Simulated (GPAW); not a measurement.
Here is a GPAW 26.7.0 calculation.

The input run.py:

```python
from ase.eos import EquationOfState
from ase.io import Trajectory, read
from ase.units import GPa
from gpaw import GPAW, PW, setup_paths

setup_paths.insert(0, '.')

atoms = read('Zr.cif')

traj = Trajectory('eos.traj', 'w')
volumes, energies = [], []
for x in [0.94, 0.96, 0.98, 1.0, 1.02, 1.04, 1.06]:
    a = atoms.copy()
    a.set_cell(atoms.cell * x**(1 / 3), scale_atoms=True)
    calc = GPAW(mode=PW(600),
                xc='LDA',
                kpts={'size': (7, 7, 4), 'gamma': True},
                occupations={'name': 'fermi-dirac', 'width': 0.05},
                setups={'Zr': 'jth'},
                nbands=-12,
                convergence={'density': 1e-05, 'energy': 1e-05},
                maxiter=150,
                txt=f'eos-{x:.2f}.txt')
    a.calc = calc
    energies.append(a.get_potential_energy(force_consistent=True))
    volumes.append(a.get_volume())
    p = -a.get_stress()[:3].mean() / GPa
    calc.write(f'eos-{x:.2f}.gpw')
    traj.write(a)
    print(f'{x:.2f} {volumes[-1]:10.4f} A^3 {energies[-1]:14.6f} eV {p:9.3f} GPa', flush=True)

v0, e0, B = EquationOfState(volumes, energies, eos='birchmurnaghan').fit()
print(f'V0 = {v0:.4f} A^3, E0 = {e0:.6f} eV, B0 = {B / GPa:.2f} GPa')
```

File Zr.cif:

```cif
data_Zr
_cell_length_a 3.23200000
_cell_length_b 3.23200000
_cell_length_c 5.14700000
_cell_angle_alpha 90.00000000
_cell_angle_beta 90.00000000
_cell_angle_gamma 120.00000000
_space_group_name_H-M_alt 'P1'
_space_group_name_Hall 'P 1'
_space_group_IT_number 1
loop_
_space_group_symop_operation_xyz
'x,y,z'
loop_
_atom_site_label
_atom_site_type_symbol
_atom_site_symmetry_multiplicity
_atom_site_Wyckoff_symbol
_atom_site_fract_x
_atom_site_fract_y
_atom_site_fract_z
_atom_site_occupancy
Zr1 Zr 1 a 0.6666666667 0.3333333333 0.7500000000 1
Zr2 Zr 1 a 0.3333333333 0.6666666667 0.2500000000 1
```

Potentials or basis: JTH PAW 2.0, LDA, pw.

Launch:

```console
$ OMP_NUM_THREADS=1 python run.py
```

(1) Estimate the bulk modulus at fixed shape and positions.

(2) What does it give for the equilibrium volume?

## Answers

(1) 103 GPa (rough).

(2) 21.82 Å³/atom (rough: see the caveat).

Caveat: the minimum lies near or beyond the end of the volumes run; the program truncates these outside data sets; the cell was scaled at fixed shape and fractional positions, which overstates the stiffness of a crystal with free parameters, most of all of layers and chains.

Cost: the LDA equation of state behind this (2 atoms in its input) took 94 s of wall time on one thread of Arm Neoverse V2. The host was shared, so the time is rough.
